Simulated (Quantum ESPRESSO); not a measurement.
HgS:

```xyz
2
Lattice="0.0000 2.9259 2.9259 2.9259 0.0000 2.9259 2.9259 2.9259 0.0000" Properties=species:S:1:pos:R:3 pbc="T T T"
Hg    0.0000    0.0000    0.0000
S     4.3888    4.3888    4.3888
```

Measurements of this composition are mostly on another form, of space group No. 152.

* Program: Quantum ESPRESSO 7.5
* Task: single point
* Functional: PBE
* Potentials or basis: SSSP 1.3 efficiency PBE
* Cutoff: 816 eV
* Density cutoff: 5987 eV
* k mesh: 8 × 8 × 8
* Occupations: fermi-dirac, width 0.05 eV
* Spin: no spin polarisation

On this cell: pressure 4.0 GPa; largest force zero by symmetry; band gap on the k mesh none (metal or under the smearing width).

The same run follows on a disturbed copy (atoms moved at random, drawn with an rms of 0.05 Å):

```
CELL_PARAMETERS angstrom
0.00000 2.92585 2.92585
2.92585 0.00000 2.92585
2.92585 2.92585 0.00000
ATOMIC_POSITIONS crystal
Hg 0.00555 0.99934 0.99133
S 0.74504 0.74647 0.76036
```

Problem. What does the disturbed cell give?

Solution. The energy (extrapolated to zero smearing) moves by +3.3 meV/atom; pressure 4.1 GPa; largest force 0.188 eV/Å; band gap on the k mesh none (metal or under the smearing width).

Forces in eV/Å, atoms in the order of the input:
```
Hg   0.141  0.053 -0.112
S   -0.141 -0.053  0.112
```

Stress tensor (GPa, compression positive):
```
 4.10 -0.67  0.35
-0.67  4.15  0.83
 0.35  0.83  4.12
```

Timing: of two timed runs behind this (PBE single point; inputs of 2 atoms), the shorter took 70 s of wall time and the longer 7.3 min, on one thread of Intel Xeon Platinum 8375C (Ice Lake). Launch command of the longer: `OMP_NUM_THREADS=1 pw.x -in pw.in > pw.out`. The hosts were shared, so the times are rough.
